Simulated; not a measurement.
## An elastic constant from a strain scan in Al₂O₃

The calculation used an electronic-structure code, DFT PBE, scalar-relativistic, plane waves, PAW. Settings: plane waves to 420 eV, k-mesh 12×12×12 (Γ-centred), Gaussian smearing 0.05 eV. No spin polarisation. Energies are free energies at this smearing, counted from the undisturbed cell; pressure is positive in compression.

The undisturbed cell (relaxed at this level; this form isn't the usual structure):

```yaml
crystal:
  lattice:
    - [1.51740, 0.87607, 5.83508]
    - [-1.51740, 0.87607, 5.83508]
    - [0.00000, -1.75214, 5.83508]
  atoms:
    - { symbol: Al, position: [0.80705, 0.80705, 0.80705] }
    - { symbol: Al, position: [0.30681, 0.30681, 0.30681] }
    - { symbol: O, position: [0.97180, 0.97180, 0.97180] }
    - { symbol: O, position: [0.41787, 0.41787, 0.41787] }
    - { symbol: O, position: [0.19346, 0.19346, 0.19346] }
```

The cell is strained by ε times the Voigt pattern (0, 1, 0, 0, 0, 0) (xx, yy, zz, yz, xz, xy; engineering shear) with fractional coordinates fixed. The cell holds 5 atoms in V0 = 46.54 Å³. The stress column is τ = (1/V0) dE/dε, got from the stress tensor σ (compression positive) at each point as −det(1 + εP) σ : P(1 + εP)⁻¹, with P the pattern as a tensor.

```
      ε  ΔE (meV/atom)  τ (GPa)
-0.0400         23.506  -21.256
-0.0300         12.889  -15.340
-0.0200          5.592   -9.850
 0.0000          0.000   -0.017
 0.0100          1.276    4.375
 0.0300         11.028   12.216
 0.0400              ?        ?
```

**Question.** Which combination of elastic constants does this scan measure, and how large is it?

**Answer.** For small ε, τ = τ0 + Kε with K = pᵀCp, which for this pattern is C22 in the Cartesian frame shown. The parabola through τ at ε = -0.0200, 0 and 0.0100 has slope K = 457 GPa at zero. The energies per cell, E = NΔE, of the same two points give K = 2[E(ε₊)/ε₊ − E(ε₋)/ε₋]/[(ε₊ − ε₋)V0] = 467 GPa, in agreement. These are clamped-ion values.

**Question.** Predict the withheld row at ε = 0.0400 from the harmonic law, and compare.

**Answer.** ΔE = V0(τ0 ε + Kε²/2)/N = 21.185 meV/atom and τ = 18.25 GPa. The calculation gives 19.151 meV/atom and 15.71 GPa: the energy lies 10 % below the harmonic value, as bonds soften when stretched.

Forces appear on the atoms along this scan, and letting them relax would lower the energy and soften the response.

Cost: 7 runs of about 6.1 core-minutes in all, on Arm Neoverse N1 (shared hosts).